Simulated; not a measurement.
Sn:

```
CELL_PARAMETERS angstrom
0.00000 3.23334 3.23334
3.23334 0.00000 3.23334
3.23334 3.23334 0.00000
ATOMIC_POSITIONS crystal
Sn 0.75000 0.75000 0.75000
Sn 0.50000 0.50000 0.50000
```

This isn't the form of Sn at room conditions, which is tetragonal (white tin).

Base run:

```yaml
Program: an electronic-structure code
Functional: r2SCAN
Potentials_or_basis: all-electron LAPW, scalar-relativistic
Cutoff: 257 eV (chosen from the basis error)
Basis_error_allowed: 0.001 eV/atom
k_mesh: 7 × 7 × 7
Occupations: fermi-dirac, width 0.05 eV
Spin: no spin polarisation
```

Its results: pressure 2.2 GPa.

Problem. The run is repeated on the same cell with these changes: functional from r2SCAN to PBE; occupations from fermi-dirac, width 0.05 eV to gaussian, width 0.015 eV. What comes out?

Solution. Pressure 3.8 GPa.

Timing: of two timed runs behind this (inputs of 2 atoms), the shorter needed 28 s of wall time and the longer 43 s, on one thread of Intel Xeon at 2.5 GHz (Skylake/Cascade Lake). The hosts were shared, so the times are rough. The program was a development build.
